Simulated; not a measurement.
# LiBr (Fm-3m): convergence test of the plane-wave cutoff, by script

How high a cutoff does LiBr (Fm-3m) need? Wanted for LiBr (Fm-3m): a convergence test of the plane-wave cutoff.

Computed with the Python package of the program. Level of theory: DFT revPBE, plane waves, PAW.

**1. Starting point**

The structure is cubic, space group Fm-3m (No. 225). The conventional cell has a = 5.501 Å, b = 5.501 Å, c = 5.501 Å, α = 90.00°, β = 90.00°, γ = 90.00°. Li (site symmetry m-3m) has 6 Br at 2.75 Å as nearest neighbours. Br (site symmetry m-3m) is surrounded by 6 Li at 2.75 Å.

The script reads libr.cif:

```cif
data_LiBr
_cell_length_a 3.890007
_cell_length_b 3.890007
_cell_length_c 3.890007
_cell_angle_alpha 60.00000
_cell_angle_beta 60.00000
_cell_angle_gamma 60.00000
_symmetry_space_group_name_H-M 'P 1'
_symmetry_Int_Tables_number 1
loop_
_symmetry_equiv_pos_as_xyz
'x, y, z'
loop_
_atom_site_label
_atom_site_type_symbol
_atom_site_fract_x
_atom_site_fract_y
_atom_site_fract_z
Li1 Li    0.000000    0.000000    0.000000
Br2 Br    0.500000    0.500000    0.500000
```

**2. The code**

Contents of ecut.py:

```python
"""Cutoff test for LiBr."""

import dft as az
from ase.io import read
import matplotlib.pyplot as plt

XC = "revpbe"
K_DENSITY = 3.1
SMEARING = "Fixed"

atoms = read("libr.cif")
system = az.Crystal.from_ase(atoms)

base = (
    system.calculation()
    .functional(XC)
    .kpoints(density=K_DENSITY)
    .occupations(SMEARING)
    .stress()
)

rows = []
for value in [250, 325, 400, 475]:
    report = base.basis(value).run(threads=1).report
    rows.append((value, report["free_energy_ev"] / len(report["lattice"]["sites"]), report["n_iterations"], sum(report["stress_gpa"][i][i] for i in range(3)) / 3, report["n_pw"]))

print(" cutoff (eV)   F/atom (eV)    iterations       P (GPa)   plane waves")
for row in rows:
    print(f"{str(row[0]):>12s}  {row[1]:12.5f}  {row[2]:12d}  {row[3]:12.3f}  {row[4]:12d}")

# differences from the last row
for row in rows[:-1]:
    shift = 1000 * (row[1] - rows[-1][1])
    print(f"{row[0]}: {shift:+.2f} meV/atom" + ("  (within 1 meV)" if abs(shift) < 1 else ""))
plt.figure(figsize=(4.5, 3))
plt.plot([str(row[0]) for row in rows], [1000 * (row[1] - rows[-1][1]) for row in rows], "o-")
plt.xlabel("cutoff (eV)")
plt.ylabel("F - F(last) (meV/atom)")
plt.tight_layout()
plt.savefig("ecut.png", dpi=100)
```

**3. The run**

Started as:

```
$ python ecut.py
```

Log:

```text
DeckWarning: basis.ecutwfc = 250 eV is below the records' recommended 420 eV, and the density's cutoff is lower with it unless basis.ecutrho_ratio is high enough to keep the records' density cutoff: compare with a run at a higher cutoff
DeckWarning: basis.ecutwfc = 325 eV is below the records' recommended 420 eV, and the density's cutoff is lower with it unless basis.ecutrho_ratio is high enough to keep the records' density cutoff: compare with a run at a higher cutoff
DeckWarning: basis.ecutwfc = 400 eV is below the records' recommended 420 eV, and the density's cutoff is lower with it unless basis.ecutrho_ratio is high enough to keep the records' density cutoff: compare with a run at a higher cutoff
 cutoff (eV)   F/atom (eV)    iterations       P (GPa)   plane waves
         250   -1497.88065             6         1.470           339
         325   -1497.98041             6         1.502           537
         400   -1497.98320             6         1.501           749
         475   -1497.98348             6         1.500           941
250: +102.83 meV/atom
325: +3.06 meV/atom
400: +0.28 meV/atom  (within 1 meV)
```

(Warnings from the package without file and line.)

Wall time 3.9 s (1 thread of Arm Neoverse V1, shared host); peak memory 0.42 GiB.

Lines on the test bed's own set-up are left out of the output.

**4. The engine's runs**

One row for each of the 4 runs:

```csv
run,cutoff (eV),energy from run 4 (meV/atom),pressure (GPa),gap on the mesh (eV),SCF cycles,CPU time (s)
1,250,102.83,1.47,5.22,6,0.44
2,325,3.06,1.50,5.12,6,0.4
3,400,0.28,1.50,5.12,6,0.55
4,475,0.00,1.50,5.12,6,0.62
```

**5. Summary of results**

| quantity | value |
| --- | --- |
| runs compared | 4 |
| last run but one, from the last | +0.28 meV/atom |
| within 5 meV/atom of the last run from | 325 |

What this shows: From 400 eV on it stays within 1 meV an atom of the value at 475 eV; the first row (250 eV) is off by 102.8 meV and the last but one by 0.28 meV. The energy falls steadily, as expected when plane waves are added. The pressure moves from 1.47 to 1.50 GPa (the program's stress holds a Pulay correction, so it settles early). Pressure is positive in compression. Shifts are counted from the last row, which is itself no proven limit.
